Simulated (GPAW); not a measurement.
Runs of GPAW 26.7.0 on Al2O3. The structure is trigonal, space group R3m (No. 160). Conventional cell: a = 3.002 Å, b = 3.002 Å, c = 17.300 Å, α = 90.00°, β = 90.00°, γ = 120.00°. Al (site symmetry 3m) is surrounded by 5 O at 1.73 to 1.96 Å. Al (site symmetry 3m) is surrounded by 6 O at 1.96 to 1.98 Å. O (site symmetry 3m) has 4 Al at 1.96 Å as nearest neighbours. O (site symmetry 3m) is surrounded by 4 Al at 1.92 to 1.98 Å. O (site symmetry 3m) is surrounded by 3 Al at 1.73 Å. Measurements of this composition are mostly on another form, of space group No. 167.

```csv
task,level,potentials or basis,k mesh,cutoff (eV),smearing,maxiter,convergence,band path,band points,exx fractions,mesh quality,gap on the mesh (eV),pressure (GPa),largest force (eV/Å)
single point,r2SCAN,"GPAW PAW data sets (gpaw-data 1.2.1), pw",8 × 8 × 8,650,fermi-dirac 0.05 eV,120,default,-,-,-,not flagged,5.13,(b),0.03
band structure,PBEsol,"PAW data sets generated in the run's folder for this functional, pw",7 × 7 × 7,800,fermi-dirac 0.05 eV,150,-,"GLB1,BZGX,QFP1Z,LP",60,-,not flagged,(c),5.1,0.08
band structure,LDA,"the program's PAW data sets (release 1.2.1) made for this functional, pw",7 × 7 × 7,800,fermi-dirac 0.05 eV,150,-,"GLB1,BZGX,QFP1Z,LP",60,-,not flagged,4.23,-1.3,0.03
single point,LDA,"the program's PAW data sets (release 1.2.1) made for this functional, pw",8 × 8 × 8,600,fermi-dirac 0.05 eV,120,default,-,-,-,not flagged,4.23,-7.7,0.03
one-shot levels on a semilocal density,r2SCAN,"GPAW PAW data sets (gpaw-data 1.2.1), pw",3 × 3 × 3,650,fermi-dirac 0.001 eV,150,-,-,-,"r2SCAN0 0.25, r2SCANh 0.1, r2SCAN50 0.5",coarse,(a),-,-
```

Alike in all rows: no spin polarisation; cell as given.

Problem. Fill in the values left out.

Solution. (a) 5.12; (b) 0.5; (c) 4.19.

Caveats: some runs use coarse meshes; the cutoff is short for stress and forces, so pressures can be off by a GPa or more (some runs); the PAW data sets were made with another functional, which shifts forces and pressure a little (some runs); energy and the plain gap are those of the semilocal run (some runs); the hybrids' values are one shot on its orbitals and mesh (some runs); an odd mesh through Γ misses points on the zone boundary, where band edges often lie (some runs).

Not every run made on this cell is shown here.

Cost: 5 timed runs behind this (inputs of 5 atoms) needed 1.8 to 4.3 min of wall time each (median 3.6 min), on one thread of various Arm Neoverse and Intel Xeon processors. Among them: LDA single point, 1.8 min; r2SCAN single point, 3.2 min; PBEsol band structure, 3.6 min; LDA band structure, 3.8 min. This isn't a like-for-like benchmark. The hosts were shared with other jobs.
